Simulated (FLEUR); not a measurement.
**ZrTiN2: band structure with r2SCAN**

The system is ZrTiN2.

```
CELL_PARAMETERS angstrom
1.57391 0.90870 5.11815
-1.57391 0.90870 5.11815
0.00000 -1.81740 5.11815
ATOMIC_POSITIONS crystal
Zr 0.50000 0.50000 0.50000
Ti 0.00000 0.00000 0.00000
N 0.25633 0.25633 0.25633
N 0.74367 0.74367 0.74367
```

The cell comes from a database or a generator and needn't be the stable form of this composition.

```yaml
Program: FLEUR MaX-R8.1 (later development tree)
Task: band structure
Functional: r2SCAN
Potentials_or_basis: all-electron
Basis: FLAPW
Kmax: 4.56 1/bohr
k_mesh: 10 × 10 × 10
Occupations: fermi-dirac, width 0.05 eV
Spin: no spin polarisation
Gmax: 14.1 1/bohr
Muffin-tin_radii: Zr 2.35, Ti 2.15, N 1.64 bohr
lmax: Zr 9, Ti 9, N 8
lnonsphr: Zr 9, Ti 9, N 8
Local_orbitals_a_species: Zr 5, Ti 5, N 3
Max_iterations: 80
Mixing_factor: 0.05
Mixer: Anderson
Mixer_history: 30
Density_convergence: 0.0001 me/bohr^3
```

* Band gap along the path: none (metal or under the smearing width)
* Valence electrons inside the program's atomic spheres: Zr 9.46; Ti 9.83; N 4.13 (radii Zr 2.35, Ti 2.15, N 1.64 bohr)

Levels at the corners of the path, in eV from the Fermi level:
```csv
point,band 15,band 16,band 17,band 18,band 19,band 20
Γ,-2.63,-2.55,-0.49,-0.49,-0.47,1.02
L,-4.83,-4.68,-0.45,-0.35,1.62,1.83
B1,-4.96,-4.84,0.06,0.57,1.42,2.69
B,-4.96,-4.84,0.06,0.57,1.42,2.69
Z,-4.56,-4.56,0.35,0.35,0.53,0.84
Γ,-2.63,-2.55,-0.49,-0.49,-0.47,1.02
X,-5.14,-4.81,0.10,1.01,1.14,2.64
Q,-5.14,-4.81,0.10,1.01,1.14,2.64
F,-3.54,-3.42,-3.22,1.53,1.74,2.36
P1,-3.95,-3.68,-2.63,1.53,1.63,2.09
Z,-4.56,-4.56,0.35,0.35,0.53,0.84
L,-4.83,-4.68,-0.45,-0.35,1.62,1.83
P,-3.95,-3.68,-2.63,1.53,1.63,2.09
```

Core levels (eV from the Fermi level):
```
atom                                                                                                                             levels
1 Zr  1s1/2 -17813.6, 2s1/2 -2463.6, 2p1/2 -2254.3, 2p3/2 -2168.5, 3s1/2 -399.7, 3p1/2 -321.9, 3p3/2 -308.2, 3d3/2 -171.1, 3d5/2 -168.6
2 Ti                                                                            1s1/2 -4864.7, 2s1/2 -533.1, 2p1/2 -444.0, 2p3/2 -438.3
 3 N                                                                                                                       1s1/2 -377.6
 4 N                                                                                                                       1s1/2 -377.6
```

It took 10 min on 1 thread of Intel(R) Xeon(R) Processor @ 2.70GHz (shared host), peak memory 0.15 GiB.

Caveat: the meta-GGA is that of a development version, with a GGA for the radial functions and cores and without core tails.
